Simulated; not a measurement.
SnSb:

```
Sb Sn
1.0
     0.00000    3.06500    3.06500
     3.06500    0.00000    3.06500
     3.06500    3.06500    0.00000
Sb Sn
1 1
Direct
  0.46607 0.50858 0.48396
  0.00064 0.98904 0.99279
```

The cell isn't the ideal one: atoms moved at random, drawn with an rms of 0.15 Å.

- Program: an electronic-structure code
- Task: relaxation of the atoms
- Functional: BLYP
- Dispersion: D3(BJ)
- Potentials or basis: built-in PAW
- Cutoff: 420 eV
- Density cutoff: 1680 eV
- k mesh: 6 × 6 × 6
- Occupations: methfessel-paxton, width 0.1 eV
- Spin: no spin polarisation

At the start: pressure 0.2 GPa; volume 28.79 Å³/atom.

Where does the relaxation end?

Over 6 steps the energy falls by 11.1 meV/atom; space group Fm-3m (No. 225, to 0.05 Å).

Step by step:
```
step  energy change (eV)  largest force (eV/Å)  pressure (GPa)
   1              0.0000                0.3135            0.18
   2             -0.0149                0.1721           -0.03
   3              0.0090                0.3966            0.32
   4             -0.0221                0.0147           -0.11
   5             -0.0221                0.0079           -0.12
   6             -0.0222                0.0036           -0.12
```

Final structure:
```xyz
2
Lattice="0.0000 3.0650 3.0650 3.0650 0.0000 3.0650 3.0650 3.0650 0.0000" Properties=species:S:1:pos:R:3 pbc="T T T"
Sb    3.0261    2.9778    3.0098
Sn   -0.0396   -0.0861   -0.0541
```

Caveat: the potentials were made for another functional, which shifts forces and pressure; the thresholds are loose for stress.

Time and hardware: the BLYP+D3(BJ) relaxation behind this (2 atoms in its input) took 34 s (wall time) on 2 threads of Arm Neoverse V1. The host was shared, and the program was a development build.
